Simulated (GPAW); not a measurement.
# InTe (Pm-3m) in GPAW: convergence with k mesh

Aim: find how far k mesh must go before the results for InTe settle, at PBEsol. This setting moves, with any that are tied to it; all else stays.

Everything below comes from runs of GPAW 26.7.0. Logs are shortened: lines on timing, memory, paths and dates and some standing lists are left out, and cuts for length are marked. The log counts tension as positive stress, the text compression.

## Step 1: The structure

It takes space group Pm-3m (No. 221, cubic). The conventional cell has a = 3.882 Å, b = 3.882 Å, c = 3.882 Å, α = 90.00°, β = 90.00°, γ = 90.00°. Around Te (site symmetry m-3m) lie 8 In at 3.36 Å. Around In (site symmetry m-3m) lie 8 Te at 3.36 Å.

The cell comes from a database or a generator and needn't be the stable form of this composition.

## Step 2: With k mesh 2 × 2 × 2

The input, run.py:

```python
from ase.dft.bandgap import bandgap
from ase.io import read, write
from ase.units import GPa
from gpaw import GPAW, PW, setup_paths

setup_paths.insert(0, '.')

atoms = read('InTe.xyz')

calc = GPAW(mode=PW(600),
            xc='PBEsol',
            kpts={'size': (2, 2, 2), 'gamma': True},
            occupations={'name': 'fermi-dirac', 'width': 0.05},
            nbands=18,
            convergence={'density': 1e-05, 'energy': 1e-05},
            maxiter=100,
            txt='gpaw.txt')
atoms.calc = calc
energy = atoms.get_potential_energy()
forces = atoms.get_forces()
stress = atoms.get_stress()
calc.write('gs.gpw')
write('result.traj', atoms)
print(f'Energy: {energy:.6f} eV')
print('Forces (eV/A):')
print(forces.round(4))
print('Stress (GPa):', (stress / GPa).round(3))
print('Fermi level:', round(calc.get_fermi_level(), 4), 'eV')
print(f'Gap: {bandgap(calc)[0]:.4f} eV, direct: {bandgap(calc, direct=True)[0]:.4f} eV')
```

The input, InTe.xyz:

```xyz
2
Lattice="3.8823560000 0.0000000000 0.0000000000 0.0000000000 3.8823560000 0.0000000000 0.0000000000 0.0000000000 3.8823560000" Properties=species:S:1:pos:R:3 pbc="T T T"
Te     1.9411780000      1.9411780000      1.9411780000
In     0.0000000000      0.0000000000      0.0000000000
```

Potentials or basis: PAW data sets generated in the run's folder for this functional, pw.

Command:

```console
$ gpaw-setup -f PBEsol In Te
$ OMP_NUM_THREADS=1 python run.py
```

gpaw.txt:

```text
__  _  _
 | _ |_)|_||  |
 |__||  | ||/\| - 26.7.0

Input parameters:
  mode=PW(ecut=600.0),
  convergence={'density': 1e-05, 'energy': 1e-05},
  kpts=MonkhorstPack(size=(2, 2, 2), gamma=True),
  maxiter=100,
  nbands=18,
  occupations=Occupations(name='fermi-dirac', width=0.05),
  xc=XC(name='PBEsol')

Diagonalizing LCAO Hamiltonian
Converting LCAO to pw mode
   .---------.
  /|         |
 * |         |
 | |         |
 | |   Te    |
 | .---------.
 |/         /
 In--------*

Atoms  # Å, Bohr magnetons
|   | symbol |        x |        y |        z |    initial magnetic moments |
|---|--------|----------|----------|----------|-----------------------------|
| 0 |     Te | 1.941178 | 1.941178 | 1.941178 | ( 0.0000,  0.0000,  0.0000) |
| 1 |     In | 0.000000 | 0.000000 | 0.000000 | ( 0.0000,  0.0000,  0.0000) |

Unit cell  # Å
| periodic |        x |        y |        z |  lengths |    angles |
|----------|----------|----------|----------|----------|-----------|
|      yes | 3.882356 | 0.000000 | 0.000000 | 3.882356 | 90.000000 |
|      yes | 0.000000 | 3.882356 | 0.000000 | 3.882356 | 90.000000 |
|      yes | 0.000000 | 0.000000 | 3.882356 | 3.882356 | 90.000000 |

Number of symmetries: 48
Symmetry operations  # r_c * U_cc + t_c -> r_c
|    | kind |            matrix            |
|----|------|------------------------------|
|  0 |  E   |  1, 0, 0,  0, 1, 0,  0, 0, 1 |
|  1 |  σ   |  1, 0, 0,  0, 1, 0,  0, 0,-1 |
|  2 |  σ   |  1, 0, 0,  0, 0, 1,  0, 1, 0 |
|  3 |  C4  |  1, 0, 0,  0, 0, 1,  0,-1, 0 |
|  4 |  C4  |  1, 0, 0,  0, 0,-1,  0, 1, 0 |
|  5 |  σ   |  1, 0, 0,  0, 0,-1,  0,-1, 0 |
|  6 |  σ   |  1, 0, 0,  0,-1, 0,  0, 0, 1 |
|  7 |  C2  |  1, 0, 0,  0,-1, 0,  0, 0,-1 |
|  8 |  σ   |  0, 1, 0,  1, 0, 0,  0, 0, 1 |
|  9 |  C2  |  0, 1, 0,  1, 0, 0,  0, 0,-1 |
| 10 |  C3  |  0, 1, 0,  0, 0, 1,  1, 0, 0 |
| 11 |  S6  |  0, 1, 0,  0, 0, 1, -1, 0, 0 |
| 12 |  S6  |  0, 1, 0,  0, 0,-1,  1, 0, 0 |
| 13 |  C3  |  0, 1, 0,  0, 0,-1, -1, 0, 0 |
| 14 |  C4  |  0, 1, 0, -1, 0, 0,  0, 0, 1 |
| 15 |  S4  |  0, 1, 0, -1, 0, 0,  0, 0,-1 |
| 16 |  C3  |  0, 0, 1,  1, 0, 0,  0, 1, 0 |
| 17 |  S6  |  0, 0, 1,  1, 0, 0,  0,-1, 0 |
| 18 |  σ   |  0, 0, 1,  0, 1, 0,  1, 0, 0 |
| 19 |  C4  |  0, 0, 1,  0, 1, 0, -1, 0, 0 |
| 20 |  C2  |  0, 0, 1,  0,-1, 0,  1, 0, 0 |
[... 119 lines left out ...]
  PPCG
  Converge bands: occupied
  niter=2

density mixing:
  MSR1-Mixer
  Pratt-step length: 0.05
  Maximum mixing coefficient: 0.75
  Old densities: 10
  SVD Regularization: 0.005
  Good broyden scale: 1.0
  Trust region scale: 1.0
  Backstep threshold: 4.0
  History deletion threshold: 6.0
  Fourier metric: weight=20.0, sigma=0.015

occupation numbers:
  Fermi-Dirac:
    width: 0.0500  # eV

poisson solver:
  ecut: 4800.0  # eV

xc functional:
  name: PBEsol with 2 nearest neighbor stencil

convergence criteria:
[... 6 lines left out ...]
|iter     | |      energy | eigst |  dens |
|---------|-|-------------|-------|-------|
|iter:   1| |   -5.997401 | -0.30 |       |
|iter:   2| |   -5.991123 | -2.48 | -1.48 |
|iter:   3| |   -5.964651 | -2.96 | -1.51 |
|iter:   4| |   -5.957387 | -3.26 | -2.04 |
|iter:   5| |   -5.957385 | -4.99 | -2.39 |
|iter:   6| |   -5.957367c| -5.57 | -2.99 |
|iter:   7| |   -5.957411c| -5.92 | -3.23 |
|iter:   8| |   -5.957411c| -7.71c| -4.57 |
|iter:   9| |   -5.957411c| -7.78c| -4.97 |
|iter:  10| |   -5.957411c| -8.44c| -5.70c|

Converged in 10 steps
Energy contributions relative to reference atoms: (reference = -344614.517801)

Energy contributions:
  Kinetic:          11.651542
  Coulomb:         -10.647027
  Zero:              0.278278
  External:          0.000000
  Xc:               -7.221005
  Entropy:          -0.038401
  Spinorbit:         0.000000
  ----------------------------
  Free energy:      -5.976612
  Extrapolated:     -5.957411

dipole moment: (-13.089561, -13.089561, -13.089561)  # |e|*Ang

Fermi level: 6.134
Eigenvalues  # (at kpt = [0.000, 0.000, 0.000])
| band index |      eig [eV] | occ [0-2] |
|------------|---------------|-----------|
|          0 |        -7.947 |     2.000 |
|        ... |               |           |
|          2 |        -7.855 |     2.000 |
|          3 |        -7.855 |     2.000 |
|          4 |        -7.855 |     2.000 |
|          5 |        -5.986 |     2.000 |
|          6 |         2.911 |     2.000 |
|          7 |         4.787 |     2.000 |
[... 8 lines left out ...]
|         16 |        17.996 |     0.000 |
|         17 |        18.000 |     0.000 |

No gap
No difference between direct/indirect transitions

Forces  # eV/Ang
|        x |        y |        z |
|----------|----------|----------|
| -0.00000 | -0.00000 | -0.00000 |  # Te   0
| -0.00000 | -0.00000 | -0.00000 |  # In   1

Stress tensor  # eV/Ang^3
|        x |        y |        z |
|----------|----------|----------|
| 0.020030 | 0.000000 | 0.000000 |
| 0.000000 | 0.020030 | 0.000000 |
| 0.000000 | 0.000000 | 0.020030 |

# Writing to gs.gpw (mode='')
```

Wall time 6.9 s (1 thread of Intel Xeon Platinum 8488C (Sapphire Rapids), shared host); peak memory 0.15 GiB.

Results:

| Item | Value |
| --- | --- |
| Free energy | -5.9766 eV |
| Pressure | -3.2 GPa |
| Band gap on the k mesh | none (metal or under the smearing width) |

## Step 3: With k mesh 3 × 3 × 3

Edit run.py of step 2 so:

```diff
@@ -11,3 +11,3 @@
             xc='PBEsol',
-            kpts={'size': (2, 2, 2), 'gamma': True},
+            kpts={'size': (3, 3, 3), 'gamma': True},
             occupations={'name': 'fermi-dirac', 'width': 0.05},
```

InTe.xyz is that of step 2.

Potentials or basis: PAW data sets generated in the run's folder for this functional, pw.

Command:

```console
$ gpaw-setup -f PBEsol In Te
$ OMP_NUM_THREADS=1 python run.py
```

Wall time 6.7 s (1 thread of Intel Xeon Platinum 8488C (Sapphire Rapids), shared host); peak memory 0.15 GiB.

What came out:

* Free energy: -6.5169 eV
* Pressure: -0.8 GPa
* Band gap on the k mesh: none (metal or under the smearing width)

## Step 4: With k mesh 4 × 4 × 4

Edit run.py of step 3 so:

```diff
@@ -11,3 +11,3 @@
             xc='PBEsol',
-            kpts={'size': (3, 3, 3), 'gamma': True},
+            kpts={'size': (4, 4, 4), 'gamma': True},
             occupations={'name': 'fermi-dirac', 'width': 0.05},
```

InTe.xyz is that of step 3.

Command:

```console
$ gpaw-setup -f PBEsol In Te
$ OMP_NUM_THREADS=1 python run.py
```

Run time: 9.2 s. Hardware: 1 thread of Intel Xeon Platinum 8488C (Sapphire Rapids), shared host; peak memory 0.15 GiB.

It converged, with:

```
Free energy            : -6.8450 eV
Pressure               : -3.1 GPa
Band gap on the k mesh : none (metal or under the smearing width)
```

## Step 5: With k mesh 5 × 5 × 5

Edit run.py of step 4 so:

```diff
@@ -11,3 +11,3 @@
             xc='PBEsol',
-            kpts={'size': (4, 4, 4), 'gamma': True},
+            kpts={'size': (5, 5, 5), 'gamma': True},
             occupations={'name': 'fermi-dirac', 'width': 0.05},
```

InTe.xyz is that of step 4.

Command:

```console
$ gpaw-setup -f PBEsol In Te
$ OMP_NUM_THREADS=1 python run.py
```

Wall time 8.7 s (1 thread of Intel Xeon Platinum 8488C (Sapphire Rapids), shared host); peak memory 0.15 GiB.

It converged, with:

```
Free energy            : -6.8268 eV
Pressure               : -2.1 GPa
Band gap on the k mesh : none (metal or under the smearing width)
```

## Step 6: With k mesh 6 × 6 × 6

Edit run.py of step 5 so:

```diff
@@ -11,3 +11,3 @@
             xc='PBEsol',
-            kpts={'size': (5, 5, 5), 'gamma': True},
+            kpts={'size': (6, 6, 6), 'gamma': True},
             occupations={'name': 'fermi-dirac', 'width': 0.05},
```

InTe.xyz is that of step 5.

Potentials or basis: PAW data sets generated in the run's folder for this functional, pw.

Command:

```console
$ gpaw-setup -f PBEsol In Te
$ OMP_NUM_THREADS=1 python run.py
```

It took 12 s on 1 thread of Intel Xeon Platinum 8488C (Sapphire Rapids), shared host; peak memory 0.16 GiB.

It converged, with:

- Free energy: -6.9353 eV
- Pressure: -3.2 GPa
- Band gap on the k mesh: none (metal or under the smearing width)

## Step 7: With k mesh 8 × 8 × 8

Edit run.py of step 6 so:

```diff
@@ -11,3 +11,3 @@
             xc='PBEsol',
-            kpts={'size': (6, 6, 6), 'gamma': True},
+            kpts={'size': (8, 8, 8), 'gamma': True},
             occupations={'name': 'fermi-dirac', 'width': 0.05},
```

InTe.xyz is that of step 6.

Command:

```console
$ gpaw-setup -f PBEsol In Te
$ OMP_NUM_THREADS=1 python run.py
```

Run time: 17 s. Hardware: 1 thread of Intel Xeon Platinum 8488C (Sapphire Rapids), shared host; peak memory 0.18 GiB.

It converged, with:

- Free energy: -6.9437 eV
- Pressure: -3.1 GPa
- Band gap on the k mesh: none (metal or under the smearing width)

## Step 8: With k mesh 9 × 9 × 9

Edit run.py of step 7 so:

```diff
@@ -11,3 +11,3 @@
             xc='PBEsol',
-            kpts={'size': (8, 8, 8), 'gamma': True},
+            kpts={'size': (9, 9, 9), 'gamma': True},
             occupations={'name': 'fermi-dirac', 'width': 0.05},
```

InTe.xyz is that of step 7.

Command:

```console
$ gpaw-setup -f PBEsol In Te
$ OMP_NUM_THREADS=1 python run.py
```

Run time: 17 s. Hardware: 1 thread of Intel Xeon Platinum 8488C (Sapphire Rapids), shared host; peak memory 0.18 GiB.

Results (log left out):

| Property | Result |
| --- | --- |
| Free energy | -6.9370 eV |
| Pressure | -3.1 GPa |
| Band gap on the k mesh | none (metal or under the smearing width) |

## Step 9: The series at a glance

```
   k mesh  energy less the tightest run, at zero smearing (meV/atom)  pressure (GPa)  SCF cycles  CPU time (s)  peak memory (GiB)
2 × 2 × 2                                                     487.47           -3.21          10           6.9               0.15
3 × 3 × 3                                                     216.53           -0.76           9           6.7               0.15
4 × 4 × 4                                                      47.28           -3.05           9           9.1               0.15
5 × 5 × 5                                                      59.60           -2.11           9           8.7               0.15
6 × 6 × 6                                                       2.15           -3.17           9            12               0.16
8 × 8 × 8                                                      -3.67           -3.08           9            17               0.18
9 × 9 × 9                                                       0.00           -3.10           9            17               0.18
```

Against the tightest run, the pressure stays within 0.1 GPa from 6 × 6 × 6 on. Not settled before the last step: the energy (to 1 meV/atom). Meshes of other sizes hit other points, so gaps and Fermi surfaces needn't settle smoothly. The tightest run that finished is the yardstick and may itself not be fully converged.
